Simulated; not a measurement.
## NbRu: the effect of functional

NbRu:

```
Ru Nb
1.0
     2.95945    0.00000    0.00000
     0.00000    2.95945    0.00000
     0.00000    0.00000    3.33432
Ru Nb
1 1
Direct
  0.50000 0.50000 0.50000
  0.00000 0.00000 0.00000
```

The cell isn't the ideal one: volume scaled by 0.96.

Alike in all runs:

```yaml
Program: an electronic-structure code
Task: single point
Potentials_or_basis: built-in PAW
k_mesh: 9 × 9 × 8
Occupations: fermi-dirac, width 0.05 eV
Spin: no spin polarisation
```

```tsv
functional	cutoff	pressure (GPa)
LDA	420 eV (not typed: the program's choice for these potentials)	11.3
PBEsol	420 eV (not typed: the program's choice for these potentials)	?
r2SCAN	500 eV (not typed: the program's choice for these potentials)	22.5
```

What does the run with functional PBEsol give?

Pressure 16.7 GPa.

Caveats: the PAW data sets come from PBE, with cores solved anew for the run's functional, which leaves a small shift of forces and pressure.

Wall-clock times with 2 atoms in the input: LDA single point, 1.3 s; PBEsol single point, 2.1 s; r2SCAN single point, 3.9 s. They ran on 2 threads of Intel Xeon at 2.7 GHz. The times give a sense of scale, and aren't a controlled comparison. The hosts were shared with other jobs. The program was a development build.
